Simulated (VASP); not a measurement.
# HfB (Fm-3m) in VASP: further runs

Runs on HfB. Level: PBE. Tasks: single point.

All numbers are computed with VASP 6.6.1; they aren't measurements. Logs are shortened: lines on timing, memory, paths and dates and some standing lists are left out, and cuts for length are marked.

## Step 1: The structure

The structure is cubic, space group Fm-3m (No. 225). The conventional cell has a = 4.620 Å, b = 4.620 Å, c = 4.620 Å, α = 90.00°, β = 90.00°, γ = 90.00°. Hf (site symmetry m-3m) is surrounded by 6 B at 2.31 Å. Around B (site symmetry m-3m) lie 6 Hf at 2.31 Å.

## Step 2: Single point, PBE

INCAR reads:

```
SYSTEM = HfB
  PREC = Accurate
  ENCUT = 450
  EDIFF = 1E-6
  ISMEAR = 0
  SIGMA = 0.02
  LREAL = .FALSE.
  LASPH = .TRUE.
  NELM = 100
  ALGO = Normal
  ISIF = 2
  LWAVE = .FALSE.
  LCHARG = .FALSE.
  GGA = PE
```

KPOINTS reads:

```
Automatic mesh
0
G
  5 5 5
  0 0 0
```

POSCAR reads:

```
HfB
1.0
    0.0000000000      2.3100000000      2.3100000000
    2.3100000000      0.0000000000      2.3100000000
    2.3100000000      2.3100000000      0.0000000000
Hf B
1 1
Direct
    0.5000000000      0.5000000000      0.5000000000
    0.0000000000      0.0000000000      0.0000000000
```

Potentials or basis: VASP PAW PBE potentials, release 64 (Hf_sv_GW, B_GW).

Run with:

```bash
$ cat potpaw_PBE.64/Hf_sv_GW/POTCAR potpaw_PBE.64/B_GW/POTCAR > POTCAR
$ mpirun -np 1 vasp_std > vasp.out
```

OUTCAR:

```text
SYSTEM = HfB
   PREC = Accurate
   ENCUT = 450
   EDIFF = 1E-6
   ISMEAR = 0
   LREAL = .FALSE.
   LASPH = .TRUE.
   NELM = 100
   ISIF = 2
   GGA = PE

 ion  position               nearest neighbor table
   1  0.500  0.500  0.500-   2 2.31   2 2.31   2 2.31   2 2.31   2 2.31   2 2.31
   2  0.000  0.000  0.000-   1 2.31   1 2.31   1 2.31   1 2.31   1 2.31   1 2.31

  LATTYP: Found a face centered cubic cell.
 ALAT       =     4.6200000000

  Lattice vectors:

 A1 = (   0.0000000000,   2.3100000000,   2.3100000000)
 A2 = (   2.3100000000,   0.0000000000,   2.3100000000)
 A3 = (   2.3100000000,   2.3100000000,   0.0000000000)

Analysis of symmetry for initial positions (statically):
=====================================================================
 Subroutine PRICEL returns:
 Original cell was already a primitive cell.

 Routine SETGRP: Setting up the symmetry group for a
 face centered cubic supercell.

 Subroutine GETGRP returns: Found 48 space group operations
 (whereof 48 operations were pure point group operations)
 out of a pool of 48 trial point group operations.

The static configuration has the point symmetry O_h .

Analysis of symmetry for dynamics (positions and initial velocities):
=====================================================================
 Subroutine PRICEL returns:
 Original cell was already a primitive cell.

 Routine SETGRP: Setting up the symmetry group for a
 face centered cubic supercell.

 Subroutine GETGRP returns: Found 48 space group operations
 (whereof 48 operations were pure point group operations)
 out of a pool of 48 trial point group operations.

The dynamic configuration has the point symmetry O_h .

 Subroutine INISYM returns: Found 48 space group operations
 (whereof 48 operations are pure point group operations),
 and found     1 'primitive' translations

----------------------------------------------------------------------------------------

                                     Primitive cell

  volume of cell :      24.6528

  direct lattice vectors                    reciprocal lattice vectors
     0.000000000  2.310000000  2.310000000    -0.216450216  0.216450216  0.216450216
     2.310000000  0.000000000  2.310000000     0.216450216 -0.216450216  0.216450216
     2.310000000  2.310000000  0.000000000     0.216450216  0.216450216 -0.216450216

  length of vectors
     3.266833329  3.266833329  3.266833329     0.374902772  0.374902772  0.374902772

  position of ions in fractional coordinates (direct lattice)
     0.500000000  0.500000000  0.500000000
     0.000000000  0.000000000  0.000000000

  ion indices of the primitive-cell ions
   primitive index   ion index
                 1           1
                 2           2

----------------------------------------------------------------------------------------

 KPOINTS: Automatic mesh

Automatic generation of k-mesh.
 Grid dimensions read from file:
 generate k-points for:    5    5    5

 Generating k-lattice:

  Cartesian coordinates                     Fractional coordinates (reciprocal lattice)
    -0.043290043  0.043290043  0.043290043     0.200000000  0.000000000  0.000000000
     0.043290043 -0.043290043  0.043290043     0.000000000  0.200000000  0.000000000
     0.043290043  0.043290043 -0.043290043     0.000000000  0.000000000  0.200000000

  Length of vectors
     0.074980554  0.074980554  0.074980554

  Shift w.r.t. Gamma in fractional coordinates (k-lattice)
     0.000000000  0.000000000  0.000000000

 Subroutine IBZKPT returns following result:
 ===========================================

 Found     10 irreducible k-points:

 Following reciprocal coordinates:
            Coordinates               Weight
  0.000000  0.000000  0.000000      1.000000
  0.200000  0.000000  0.000000      8.000000
  0.400000  0.000000  0.000000      8.000000
  0.200000  0.200000  0.000000      6.000000
  0.400000  0.200000  0.000000     24.000000
 -0.400000  0.200000  0.000000     24.000000
 -0.200000  0.200000  0.000000     12.000000
  0.400000  0.400000  0.000000      6.000000
 -0.400000  0.400000  0.000000     12.000000
 -0.400000  0.400000  0.200000     24.000000
   k-points           NKPTS =     10   k-points in BZ     NKDIM =     10   number of bands    NBANDS=     11
   number of dos      NEDOS =    301   number of ions     NIONS =      2
   total plane-waves  NPLWV =  13824
   dimension x,y,z NGX =    24 NGY =   24 NGZ =   24
   dimension x,y,z NGXF=    48 NGYF=   48 NGZF=   48
   ions per type =               1   1
   NGX,Y,Z   is equivalent  to a cutoff of  12.21, 12.21, 12.21 a.u.
   NGXF,Y,Z  is equivalent  to a cutoff of  24.43, 24.43, 24.43 a.u.
 SYSTEM =  HfB
   PREC   = accura    normal or accurate (medium, high low for compatibility)
   ISTART =      0    job   : 0-new  1-cont  2-samecut
   ICHARG =      2    charge: 1-file 2-atom 10-const
   ISPIN  =      1    spin polarized calculation?
   LNONCOLLINEAR =      F non collinear calculations
   LSORBIT =      F    spin-orbit coupling
   LASPH  =      T    aspherical Exc in radial PAW
   ENCUT  =  450.0 eV  33.07 Ry    5.75 a.u.   5.65  5.65  5.65*2*pi/ulx,y,z
   NELM   =    100;   NELMIN=  2; NELMDL= -5     # of ELM steps
   EDIFF  = 0.1E-05   stopping-criterion for ELM
   LREAL  =      F    real-space projection
   EDIFFG = 0.1E-04   stopping-criterion for IOM
   NSW    =      0    number of steps for IOM
   IBRION =     -1    ionic relax: 0-MD 1-quasi-New 2-CG
   NFREE  =      0    steps in history (QN), initial steepest desc. (CG)
   ISIF   =      2    stress and relaxation
   ISYM   =      2    0-nonsym 1-usesym 2-fastsym
   POTIM  = 0.5000    time-step for ionic-motion
   TEBEG  =    0.0;   TEEND  =   0.0 temperature during run
   PSTRESS=    0.0 pullay stress
   NELECT =      15.0000    total number of electrons
   NUPDOWN=      -1.0000    fix difference up-down
   EMIN   =  10.00;   EMAX   =-10.00  energy-range for DOS
   EFERMI =   0.00;   METHOD = LEGACY
   ISMEAR =     0;   SIGMA  =   0.02  broadening in eV -4-tet -1-fermi 0-gaus
   EFERMI_NEDOS =   21; number of points for ismear=-14 and -15
   IALGO  =     38    algorithm
   IMIX   =      4    mixing-type and parameters
     AMIX     =   0.40;   BMIX     =  1.00
     AMIX_MAG =   1.60;   BMIX_MAG =  1.00
  volume/ion in A,a.u.               =      12.33        83.18
  Fermi-wavevector in a.u.,A,eV,Ry     =   1.387235  2.621493 26.183325  1.924420
  Thomas-Fermi vector in A             =   2.511475
   LORBIT       =      0    0 simple, 1 ext, 2 COOP (PROOUT), +10 PAW based schemes
   GGA     = PE    functional components
   LHFCALC =     F    Hartree Fock is set to
   AEXX    =    0.0000 exact exchange contribution
   IVDW    =     0    specifies the selected vdW correction
   LEPSILON=     F    determine dielectric tensor
   LRPA    =     F    only Hartree local field effects (RPA)
 non-spin polarized calculation
 Gauss-broadening in eV      SIGMA  =   0.02
  energy-cutoff  :      450.00
  volume of cell :       24.65
 maximum number of plane-waves:       547
   NGX = 11   NGY = 11   NGZ = 11

 number of electron      15.0000000 magnetization

 Free energy of the ion-electron system (eV)
  ---------------------------------------------------
  ext. energy  EPLUGINS =         0.00000000
  ---------------------------------------------------
  free energy    TOTEN  =       -19.98230798 eV

  energy without entropy =      -19.98016813  energy(sigma->0) =      -19.98123805

 E-fermi :   8.9273     XC(G=0): -12.6578

 val. band max:        8.4657121813   @ k =   0.2000   0.0000   0.0000
 cond. band min:       8.9295532381   @ k =   0.4000   0.2000   0.0000
 fundamental gap:      0.4638410568
 Fermi energy:         8.9273285290

 k-point     1 :       0.0000    0.0000    0.0000
  band No.  band energies     occupation
      1     -51.1515      2.00000
      2     -19.6406      2.00000
      3     -19.6406      2.00000
      4     -19.6406      2.00000
      5      -0.8747      2.00000
      6      10.8731      0.00000
      7      10.8731      0.00000
      8      10.8731      0.00000
      9      12.7145      0.00000
     10      12.7145      0.00000
     11      12.7145      0.00000

 k-point     2 :       0.2000    0.0000    0.0000
  band No.  band energies     occupation
      1     -51.1359      2.00000
      2     -19.9044      2.00000
      3     -19.6678      2.00000
      4     -19.6678      2.00000
      5       0.2169      2.00000
      6       8.4657      2.00000
      7       9.2368      0.00000
      8       9.2368      0.00000
      9      12.1950      0.00000
     10      12.1950      0.00000
     11      13.6518      0.00000

 k-point     3 :       0.4000    0.0000    0.0000
  band No.  band energies     occupation
      1     -51.1105      2.00000
      2     -20.3041      2.00000
      3     -19.7117      2.00000
      4     -19.7117      2.00000
      5       2.6943      2.00000
      6       5.6010      2.00000
      7       7.5252      2.00000
      8       7.5252      2.00000
      9      14.5717      0.00000
     10      14.5717      0.00000
     11      15.1129      0.00000
[... 71 lines left out ...]
 k-point     9 :      -0.4000    0.4000    0.0000
  band No.  band energies     occupation
      1     -51.0912      2.00000
      2     -20.2300      2.00000
      3     -20.0109      2.00000
      4     -19.8580      2.00000
      5       2.5353      2.00000
      6       6.9624      2.00000
      7       7.5743      2.00000
      8       9.4557      0.00000
      9      11.3867      0.00000
     10      15.8951      0.00000
     11      16.6991      0.00000

 k-point    10 :      -0.4000    0.4000    0.2000
  band No.  band energies     occupation
      1     -51.0945      2.00000
      2     -20.1808      2.00000
      3     -20.0127      2.00000
      4     -19.8479      2.00000
      5       3.0211      2.00000
      6       6.2894      2.00000
      7       7.3958      2.00000
      8       8.2554      2.00000
      9      13.1470      0.00000
     10      14.9438      0.00000
     11      16.6913      0.00000

------------------------ aborting loop because EDIFF is reached ----------------------------------------

  FORCE on cell =-STRESS in cart. coord.  units (eV):
  Direction    XX          YY          ZZ          XY          YZ          ZX
  --------------------------------------------------------------------------------------
  -------------------------------------------------------------------------------------
  Total        4.7997315      4.7997315      4.7997315      0.0000000      0.0000000      0.0000000
  in kB      311.9331944    311.9331944    311.9331944      0.0000000      0.0000000      0.0000000
  external PRESSURE =     311.9331944 kB  Pullay stress =       0.0000000 kB

 VOLUME and BASIS-vectors are now :
 -----------------------------------------------------------------------------
  energy-cutoff  :      450.00
  volume of cell :       24.65
      direct lattice vectors                 reciprocal lattice vectors
     0.000000000  2.310000000  2.310000000    -0.216450216  0.216450216  0.216450216
     2.310000000  0.000000000  2.310000000     0.216450216 -0.216450216  0.216450216
     2.310000000  2.310000000  0.000000000     0.216450216  0.216450216 -0.216450216

 POSITION                                       TOTAL-FORCE (eV/Angst)
 -----------------------------------------------------------------------------------
      2.31000      2.31000      2.31000        -0.000000     -0.000000     -0.000000
      0.00000      0.00000      0.00000         0.000000      0.000000      0.000000
 -----------------------------------------------------------------------------------
    total drift:                               -0.000000     -0.000000      0.000000

  FREE ENERGIE OF THE ION-ELECTRON SYSTEM (eV)
  ---------------------------------------------------
  free  energy   TOTEN  =       -19.9823079761 eV

  energy  without entropy=      -19.9801681296  energy(sigma->0) =      -19.98123805
```

Run time: 3.2 s. Hardware: 1 thread of AMD EPYC 9R45 (Zen 5), shared host; peak memory 0.11 GiB.

What came out:

```yaml
Free_energy: -19.9823 eV
Pressure: 31.2 GPa
Band_gap_on_the_k_mesh: none (metal or under the smearing width)
```

Caveat: the k mesh is coarse (spacing up to 0.47 Å⁻¹), so the values aren't converged; the pressure on the cell as given is tens of GPa. Spin-orbit coupling is left out, which matters for the levels of Hf.

[end of part 1 of 2]
